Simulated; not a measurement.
# Ti2O (P-3m1): notebook

The runs below take Ti2O through band structure, with LDA.

Program: an electronic-structure code. These are calculated values, not measurements. Logs are shortened: lines on timing, memory, paths and dates and some standing lists are left out, and cuts for length are marked.

**1. The undisturbed crystal**

The structure is trigonal, space group P-3m1 (No. 164). Conventional cell: a = 2.919 Å, b = 2.919 Å, c = 4.713 Å, α = 90.00°, β = 90.00°, γ = 120.00°. Ti (site symmetry 3m) has 3 O at 2.14 Å as nearest neighbours. O (site symmetry -3m) is surrounded by 6 Ti at 2.14 Å.

**2. Band structure, LDA, non-collinear spin, antiferromagnetic start (cell squeezed)**

Input file input.yaml:

```yaml
crystal:
  lattice:
    - [2.7101308882, 0.0, 0.0]
    - [-1.3550654441, 2.3470421967, 0.0]
    - [0.0, 0.0, 4.3751616346]
  atoms:
    - { symbol: Ti, position_ang: [-1.0e-10, 1.5646947979, 3.1556290806], spin: 1.0, spin_axis: [0.0, 0.0, 1.0] }
    - { symbol: Ti, position_ang: [1.3550654442, 0.7823473988, 1.219532554], spin: 1.0, spin_axis: [0.0, 0.0, -1.0] }
    - { symbol: O, position_ang: [0.0, 0.0, 0.0] }
kpoints:
  mp_grid: { grid: [8, 8, 4] }
  band_path:
    path:
      - [0.0, 0.0, 0.0]
      - [0.5, 0.0, 0.0]
      - [0.3333333333, 0.3333333333, 0.0]
      - [0.0, 0.0, 0.0]
      - [0.0, 0.0, 0.5]
      - [0.5, 0.0, 0.5]
      - [0.3333333333, 0.3333333333, 0.5]
      - [0.0, 0.0, 0.5]
    npoints: 8
scf:
  occupations: { method: fermi_dirac, width: 0.05 }
  algorithm: density_mixing
hamiltonian:
  xc: lda
  pseudopotentials: { kind: all_electron, lapw: { basis_error: 0.001 } }
magnetization:
  noncollinear: true
output:
  forces: true
  stress: true
  eigenvalues: true
```

Potentials or basis: all-electron LAPW, scalar-relativistic.

Launch:

```bash
$ dft run input.yaml --threads 2 --pin off --max-ram 6144MiB --backend cpu --events-out ev --progress --plain --runs-dir out
```

What it wrote:

```text
Warning: RAYON_NUM_THREADS=2 ignored (pool sized by the plan → 2); use --threads N
LAPW: plane waves up to 10.237 Å⁻¹, error target 1.0e-3 eV per atom; small_component_spin mean_spin; O in spheres of 0.918 Å, 8 of its electrons in bands, Dirac shells []; Ti in spheres of 1.066 Å, 20 of its electrons in bands, Dirac shells [] (how accurate: hamiltonian.pseudopotentials.lapw.basis_error, Limitations)
Engine: dft, x86_64-unknown-linux-gnu
Pseudopotentials: kind: all_electron
Pseudopotential: Ti, LAPW, valence charge 20, lapw/all_electron/scalar/gaussian/Ti, Koelling and Harmon's equation, gaussian nucleus
Pseudopotential: O, LAPW, valence charge 8, lapw/all_electron/scalar/gaussian/O, Koelling and Harmon's equation, gaussian nucleus
Functional definition: SPW92
  exchange = slater_x
  correlation = pw_c
this run first makes a single point of its starting geometry on two collinear spin channels, or without spin where it has no moments, for its own SCFs to start from. `scf.lower_state_search: off` leaves that single point out
Crystal: 3 atoms, lattice volume = 27.829 Å³
Basis set: ecut = 399.2685038822395 eV, 537 PW (Γ), exchange–correlation at level 2
Bands: 30, of which v1, the nominal top of the filled ones, is band 24 counted from 1 (23 counted from 0)
Symmetry: 6 space group operations
Space group: P3m1 (ITA 156), of the structure as read, at distance tolerance 3.0e-5 Å
Magnetic group: BNS 164.87 (UNI 1317), of the structure as read, at distance tolerance 3.0e-5 Å
k-points: 35 of 256 (time reversal used)
Non-local potential: Ti, projectors of the file, none
Non-local potential: O, projectors of the file, none
Initial density: superposition of atomic densities (chi_scale 0.1, normalization cell, long waves kept (reshape's long-wave potential 0.09 eV rms))
Starting moments: Σ|m| = 2 μB on 2 of 3 sites
Starting magnetic order: antiferromagnet; an inversion exchanges its spin sublattices: spin-degenerate at every k-point
Initial wavefunctions: plane waves of lowest kinetic energy (no species holds an atomic orbital)
Functional: x = slater, c = lda
iter 1 solved again at ethr=4.54e-3 eV; its pass at ethr=1.00e-1 eV (dr2=2.18e0 eV) is discarded
[... 34 lines left out ...]
WARN: this state was not checked for a lower one beside it: the run's test of it (scf.lower_state_search) could not run behind this SCF: none is made under non-collinear spin (noncollinear)
SCF converged after 2 iterations
Magnetization: |M| = 0.0000 μB,  M = (-0.0000, +0.0000, -0.0000) μB
Absolute magnetization: 0.0000 μB (∫|m|)
  site 0: m = (-0.0000, -0.0000, +0.0000) μB, |m| = 0.0000 μB  (R = 1.07 Å)
  site 1: m = (+0.0000, -0.0000, -0.0000) μB, |m| = 0.0000 μB  (R = 1.07 Å)
  site 2: m = (+0.0000, +0.0000, +0.0000) μB, |m| = 0.0000 μB  (R = 0.92 Å)
Free energy (F): -48406.436395 eV
Harris-Foulkes:  -48406.436395 eV  (|F-HF|=7.13e-10)
Internal energy: -48406.427542 eV  (E = F + TS)
E sigma→0 (E₀):  -48406.431968 eV
Entropy (-TS):   -0.008853 eV (-2.951 meV/atom)
Fermi energy:    20.832419 eV
--- Per-component energies (eV) ---
  E_band       = -8086.833358
  E_kinetic    = 48858.346648
  E_xc         = -2427.964276
  E_electrostatic = -94836.809914  (all electrons and nuclei)
  E_smearing   = -0.008853  (= −TS)
  E_closure    = 0.000000  (closes the sum)
  E_atoms      = -48381.078692  (free atoms, spherical and without spin; not in F)
  Σ components = -48406.436395   (vs F -48406.436395, Δ=0.00e0)
  Basis errors (estimates in eV, not in F): energy 3.3e-4 per atom: plane waves 2.8e-4 (1.6e-4 summed), levels above the bands 2.0e-18, relativity 1.6e-8, radial functions 4.6e-5, core shells 8.4e-11; eigenvalues (radial functions only) 9.3e-7; not estimated: angular momenta, meshes, grids; target (lapw.basis_error) 1.0e-3; muffin-tin radii O 0.918 Å, Ti 1.066 Å
--- Forces (eV/Å), atoms counted from 1 ---
  atom   1  Ti    -0.00000000    -0.00000000     1.31910249
  atom   2  Ti     0.00000000     0.00000000    -1.31910249
  atom   3  O      0.00000000     0.00000000     0.00000000
  max |Σ_I F_I| component: 2.78e-17 eV/Å
--- Stress (GPa, compression-positive) ---
       68.675782      -0.000000      -0.000000
        0.000000      68.675782       0.000000
       -0.000000       0.000000      78.187278
  P = ⅓ Tr σ = 71.8463 GPa (718.463 kbar)
--- Band table (eV; the first three rows and the last of 35) ---
  k-point 0: bands = ["-507.7822", "-507.7822", "-507.7822", "-507.7822", "-483.9270", "-483.9270", "-416.2360", "-416.2360", "-416.2360", "-416.2360", "-416.2211", "-416.2211", "-416.2211", "-416.2211", "-416.2211", "-416.2211", "-416.2211", "-416.2211", "-35.5039", "-35.5039", "-35.0550", "-35.0550", "-13.1506", "-13.1506", "-11.4448", "-11.4448", "-11.4448", "-11.4448", "-11.2496", "-11.2496", "-11.2113", "-11.2113", "-11.2113", "-11.2113", "-0.9330", "-0.9330", "12.0054", "12.0054", "13.9819", "13.9819", "13.9819", "13.9819", "17.7053", "17.7053", "20.2921", "20.2921", "21.1705", "21.1705", "21.2634", "21.2634", "21.2634", "21.2634", "21.9484", "21.9484", "21.9484", "21.9484", "22.4217", "22.4217"]
  k-point 1: bands = ["-507.7822", "-507.7822", "-507.7822", "-507.7822", "-483.9270", "-483.9270", "-416.2360", "-416.2360", "-416.2360", "-416.2360", "-416.2211", "-416.2211", "-416.2211", "-416.2211", "-416.2211", "-416.2211", "-416.2211", "-416.2211", "-35.4622", "-35.4622", "-35.1000", "-35.1000", "-12.9049", "-12.9049", "-11.5523", "-11.5523", "-11.4326", "-11.4326", "-11.4326", "-11.4326", "-11.2235", "-11.2235", "-11.2235", "-11.2235", "-0.8197", "-0.8197", "11.8064", "11.8064", "13.9021", "13.9021", "13.9021", "13.9021", "18.0185", "18.0185", "19.8786", "19.8786", "21.0288", "21.0288", "21.0288", "21.0288", "22.0193", "22.0193", "22.2290", "22.2290", "22.2290", "22.2290", "23.1525", "23.1525"]
  k-point 2: bands = ["-507.7822", "-507.7822", "-507.7822", "-507.7822", "-483.9270", "-483.9270", "-416.2360", "-416.2360", "-416.2360", "-416.2360", "-416.2211", "-416.2211", "-416.2211", "-416.2211", "-416.2211", "-416.2211", "-416.2211", "-416.2211", "-35.4061", "-35.4061", "-35.1594", "-35.1594", "-12.3955", "-12.3955", "-12.1172", "-12.1172", "-11.4187", "-11.4187", "-11.4187", "-11.4187", "-11.2372", "-11.2372", "-11.2372", "-11.2372", "-0.7069", "-0.7069", "11.6183", "11.6183", "13.8264", "13.8264", "13.8264", "13.8264", "18.2288", "18.2288", "19.9065", "19.9065", "20.7461", "20.7461", "20.7461", "20.7461", "22.6672", "22.6672", "23.4431", "23.4431", "23.4431", "23.4431", "23.8608", "23.8608"]
  k-point 34: bands = ["-507.7822", "-507.7822", "-507.7822", "-507.7822", "-483.9270", "-483.9270", "-416.2360", "-416.2360", "-416.2360", "-416.2360", "-416.2211", "-416.2211", "-416.2211", "-416.2211", "-416.2211", "-416.2211", "-416.2211", "-416.2211", "-35.0557", "-35.0557", "-35.0207", "-35.0207", "-12.6266", "-12.6266", "-12.6022", "-12.6022", "-12.2101", "-12.2101", "-12.0759", "-12.0759", "-11.4427", "-11.4427", "-11.4136", "-11.4136", "-0.3050", "-0.3050", "11.6740", "11.6740", "12.3512", "12.3512", "12.8383", "12.8383", "18.7355", "18.7355", "19.9612", "19.9612", "20.0124", "20.0124", "21.7612", "21.7612", "22.9575", "22.9575", "23.3159", "23.3159", "24.1880", "24.1880", "24.8503", "24.8503"]
```

Wall time 55 s (2 threads of Intel Xeon 6975P-C (Granite Rapids), shared host); peak memory 0.68 GiB.

What came out:

```
Free energy             : -48406.4364 eV
Pressure                : 71.8 GPa
Largest force           : 1.319 eV/Å
Band gap along the path : none (metal or under the smearing width)
Net moment              : 0.00 μB per cell
Absolute moment         : 0.00 μB per cell
```

Forces on the atoms (eV/Å):
```
Ti   0.000  0.000  1.319
Ti   0.000  0.000 -1.319
O    0.000  0.000  0.000
```

Levels at the corners of the path, in eV from the Fermi level:
```
point  band 44  band 45  band 46  band 47  band 48  band 49  band 50  band 51  band 52  band 53
    Γ    -3.13    -0.54    -0.54     0.34     0.34     0.43     0.43     0.43     0.43     1.12
    M    -3.90    -1.47    -1.47    -0.04    -0.04     1.54     1.54     2.24     2.24     4.00
    K    -2.57    -1.40    -1.40    -1.40    -1.40     1.99     1.99     1.99     1.99     2.95
    Γ    -3.13    -0.54    -0.54     0.34     0.34     0.43     0.43     0.43     0.43     1.12
    A    -2.60    -0.93    -0.93    -0.09    -0.09    -0.09    -0.09     1.83     1.83     2.61
    L    -1.99    -1.63    -1.63    -0.65    -0.65    -0.35    -0.35     0.94     0.94     3.89
    H    -2.14    -0.78    -0.78    -0.78    -0.78     1.79     1.79     1.79     1.79     2.04
    A    -2.60    -0.93    -0.93    -0.09    -0.09    -0.09    -0.09     1.83     1.83     2.61
```

Moments on the atoms (μB; x, y, z):
```
Ti  0.00 0.00 0.00
Ti  0.00 0.00 0.00
O   0.00 0.00 0.00
```

Caveat: the k mesh is thin for a metal, which can move the energy by tens of meV per atom; semilocal functionals often make such compounds metallic where correlation or magnetic order opens a gap, which also shifts bond lengths; the starting moments weren't kept.

**3. Band structure, LDA, collinear spin, antiferromagnetic start (cell stretched)**

Input file input.yaml:

```yaml
crystal:
  lattice:
    - [3.144828317, 0.0, 0.0]
    - [-1.5724141585, 2.7235012131, 0.0]
    - [0.0, 0.0, 5.0769253471]
  atoms:
    - { symbol: Ti, position_ang: [-2.0e-10, 1.8156674755, 3.6617831758], spin: 1.0 }
    - { symbol: Ti, position_ang: [1.5724141587, 0.9078337376, 1.4151421713], spin: -1.0 }
    - { symbol: O, position_ang: [0.0, 0.0, 0.0] }
kpoints:
  mp_grid: { grid: [10, 10, 6] }
  band_path:
    path:
      - [0.0, 0.0, 0.0]
      - [0.5, 0.0, 0.0]
      - [0.3333333333, 0.3333333333, 0.0]
      - [0.0, 0.0, 0.0]
      - [0.0, 0.0, 0.5]
      - [0.5, 0.0, 0.5]
      - [0.3333333333, 0.3333333333, 0.5]
      - [0.0, 0.0, 0.5]
    npoints: 10
scf:
  occupations: { method: fermi_dirac, width: 0.05 }
hamiltonian:
  xc: lda
  pseudopotentials:
    kind: all_electron
    lapw: { basis_error: 0.0005, muffin_tin_radii: { O: 0.806, Ti: 0.806 } }
magnetization:
  spin_polarized: true
output:
  forces: true
  stress: true
  eigenvalues: true
```

Potentials or basis: all-electron LAPW, scalar-relativistic.

Launch:

```bash
$ dft run input.yaml --threads 2 --pin off --max-ram 6144MiB --backend cpu --events-out ev --progress --plain --runs-dir out
```

Wall time 3.8 min (2 threads of Intel Xeon 6975P-C (Granite Rapids), shared host); peak memory 1.1 GiB.

It converged, with:

```yaml
Free_energy: -48406.6547 eV
Pressure: -30.3 GPa
Largest_force: 1.139 eV/Å
Band_gap_along_the_path: none (metal or under the smearing width)
Net_moment: 0.00 μB per cell
Absolute_moment: 0.00 μB per cell
```

Forces in eV/Å, atoms in the order of the input:
```
Ti   0.000  0.000  1.139
Ti   0.000  0.000 -1.139
O    0.000  0.000  0.000
```

Stress tensor (GPa, compression positive):
```
-30.48   0.00   0.00
  0.00 -30.48   0.00
  0.00   0.00 -29.85
```

Levels at the corners of the path, in eV from the Fermi level:
Spin up:
```
point  band 22  band 23  band 24  band 25  band 26  band 27
    Γ    -3.75    -0.36     0.29     0.32     0.32     0.67
    M    -2.10    -1.19    -0.62     0.90     1.18     2.04
    K    -1.53    -1.06    -1.06     1.11     1.11     1.34
    Γ    -3.75    -0.36     0.29     0.32     0.32     0.67
    A    -1.74    -1.65     0.08     0.08     1.03     1.41
    L    -1.41    -1.20    -0.52    -0.37     0.58     2.13
    H    -1.25    -0.79    -0.79     1.05     1.05     1.24
    A    -1.74    -1.65     0.08     0.08     1.03     1.41
```
Spin down:
| point | band 20 | band 21 | band 22 | band 23 | band 24 | band 25 | band 26 | band 27 | band 28 | band 29 |
| --- | --- | --- | --- | --- | --- | --- | --- | --- | --- | --- |
| Γ | -4.78 | -4.78 | -3.75 | -0.36 | 0.29 | 0.32 | 0.32 | 0.67 | 0.67 | 1.01 |
| M | -5.82 | -5.23 | -2.10 | -1.19 | -0.62 | 0.90 | 1.18 | 2.04 | 2.23 | 2.26 |
| K | -6.29 | -5.71 | -1.53 | -1.06 | -1.06 | 1.11 | 1.11 | 1.34 | 1.81 | 2.15 |
| Γ | -4.78 | -4.78 | -3.75 | -0.36 | 0.29 | 0.32 | 0.32 | 0.67 | 0.67 | 1.01 |
| A | -4.84 | -4.84 | -1.74 | -1.65 | 0.08 | 0.08 | 1.03 | 1.41 | 1.41 | 1.69 |
| L | -5.85 | -5.17 | -1.41 | -1.20 | -0.52 | -0.37 | 0.58 | 2.13 | 2.22 | 2.30 |
| H | -6.33 | -5.78 | -1.25 | -0.79 | -0.79 | 1.05 | 1.05 | 1.24 | 2.06 | 2.06 |
| A | -4.84 | -4.84 | -1.74 | -1.65 | 0.08 | 0.08 | 1.03 | 1.41 | 1.41 | 1.69 |

Caveat: semilocal functionals often make such compounds metallic where correlation or magnetic order opens a gap, which also shifts bond lengths; the starting moments weren't kept.
